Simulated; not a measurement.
**Nb3Si: stress in a strained cell**

Nb3Si is deformed so: equal xy, yz and zx engineering shear strains of +1 %. What stress and forces result, by LAPW, PAW and all-electron datasets made for the crystal?

Computed with an electronic-structure code (DFT LDA, scalar-relativistic, unless a step's input says otherwise).

## 1. The system as given

Symmetry: Pm-3m, No. 221, cubic system. Conventional cell: a = 4.220 Å, b = 4.220 Å, c = 4.220 Å, α = 90.00°, β = 90.00°, γ = 90.00°. Nb (site symmetry 4/mmm) has 8 Nb at 2.98 Å and 4 Si at 2.98 Å in its first shell of neighbours. Around Si (site symmetry m-3m) lie 12 Nb at 2.98 Å.

Coordinates:

```xyz
4
Lattice="4.2200 0.0000 0.0000 0.0000 4.2200 0.0000 0.0000 0.0000 4.2200" Properties=species:S:1:pos:R:3 pbc="T T T"
Nb    0.0000    2.1100    2.1100
Nb    2.1100    0.0000    2.1100
Nb    2.1100    2.1100    0.0000
Si    0.0000    0.0000    0.0000
```

Atoms are numbered in the order of the input: Nb1, Nb2, Nb3, Si4.

## 2. The deformed structure

Space group Pm-3m before, R-3m after.

## 3. LAPW, all electrons

Contents of input.yaml:

```yaml
crystal:
  lattice:
    - [4.22, 0.0211, 0.0211]
    - [0.0211, 4.22, 0.0211]
    - [0.0211, 0.0211, 4.22]
  atoms:
    - { symbol: Nb, position: [0.0, 0.5, 0.5] }
    - { symbol: Nb, position: [0.5, 0.0, 0.5] }
    - { symbol: Nb, position: [0.5, 0.5, 0.0] }
    - { symbol: Si, position: [0.0, 0.0, 0.0] }
kpoints:
  mp_grid: { grid: [8, 8, 8] }
  band_path:
    path:
      - [0.0, 0.0, 0.0]
      - [0.5, 0.5, 0.5]
      - [0.5098274679, 0.4901725321, 0.5]
      - [0.5, -0.4901725321, 0.4901725321]
      - [0.5, 0.0, 0.0]
      - [0.0, 0.0, 0.0]
      - [0.4950862661, -0.4950862661, 0.0]
      - [0.5049137339, 0.0, 0.4950862661]
      - [0.5, 0.0, 0.5]
    npoints: 5
scf:
  occupations: { method: fermi_dirac, width: 0.05 }
hamiltonian:
  xc: lda
  pseudopotentials: { kind: all_electron, lapw: { basis_error: 0.001 } }
output:
  forces: true
  stress: true
  eigenvalues: true
```

The run is started by

```sh
$ dft run input.yaml --threads 1 --pin off --max-ram 4096MiB --backend cpu --events-out ev --progress --plain --runs-dir out
```

## 4. PAW on the default files

Contents of input.yaml:

```yaml
crystal:
  lattice:
    - [4.22, 0.0211, 0.0211]
    - [0.0211, 4.22, 0.0211]
    - [0.0211, 0.0211, 4.22]
  atoms:
    - { symbol: Nb, position: [0.0, 0.5, 0.5] }
    - { symbol: Nb, position: [0.5, 0.0, 0.5] }
    - { symbol: Nb, position: [0.5, 0.5, 0.0] }
    - { symbol: Si, position: [0.0, 0.0, 0.0] }
kpoints:
  mp_grid: { grid: [8, 8, 8] }
scf:
  occupations: { method: fermi_dirac, width: 0.05 }
hamiltonian:
  xc: lda
  pseudopotentials: { kind: paw }
output:
  forces: true
  stress: true
  eigenvalues: true
  efg: { contact_densities: true }
```

## 5. Datasets made for this crystal

Changes to input.yaml since step 4:

```diff
@@ -16,3 +16,3 @@
   xc: lda
-  pseudopotentials: { kind: paw }
+  pseudopotentials: { kind: all_electron, datasets: crystal }
 output:
```

(Steps that only read results are left out.)

What does the calculation give? Wanted: pressure; largest shear or deviatoric stress.

**Answer**, as computed:

| quantity | value |
| --- | --- |
| pressure | LAPW -22.85, PAW -22.84, crystal datasets -22.85 GPa |
| largest shear or deviatoric stress (LAPW) | 0.34 GPa |

**Reading.** The largest part of the stress beyond the pressure is 0.34 GPa in size; the atoms are carried along and not relaxed. No run of the undeformed cell stands beside it, so pressure and stress hold what the given cell had before the change, as far as its symmetry allows. PAW: stress within 0.01 GPa of LAPW. Crystal datasets: stress within 0.01 GPa of LAPW.

Cost: 3 timed runs behind this (inputs of 4 atoms) needed 3.4 to 32 s of wall time each, on one thread of Intel Xeon 6975P-C (Granite Rapids). The hosts were shared with other jobs. The program was a development build.
